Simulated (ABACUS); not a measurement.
Crystal: SiRu.

```
Ru Si
1.0
     2.91612    0.00000    0.00000
     0.00000    2.91612    0.00000
     0.00000    0.00000    2.91612
Ru Si
1 1
Cartesian
  0.0000 0.0000 0.0000
  1.4581 1.4581 1.4581
```

The cell comes from a database or a generator and needn't be the stable form of this composition.

Base run:

```yaml
Program: ABACUS 3.10.1
Functional: LDA
Potentials_or_basis: SG15 ONCV 1.2 PBE
Cutoff: 1143 eV
Density_cutoff: 4572 eV
Basis: plane waves
k_mesh: 6 × 6 × 6
Occupations: fermi-dirac, width 0.05 eV
Spin: no spin polarisation
```

Its results: band gap on the k mesh none (metal or under the smearing width); pressure -2.4 GPa.

Q: The run is repeated on the same cell with these changes: functional from LDA to r2SCAN. What comes out?

A: Band gap on the k mesh none (metal or under the smearing width); pressure 0.2 GPa.

Caveats: the potentials were made for another functional, which shifts forces and pressure.

Wall times with 2 atoms in the input: LDA band structure, 3.5 s; r2SCAN band structure, 12 s. They ran on 4 MPI ranks of Intel Xeon Platinum 8375C (Ice Lake). Launch command: `OMP_NUM_THREADS=1 mpirun -np 4 abacus > log`. This isn't a like-for-like benchmark. The hosts were shared with other jobs.
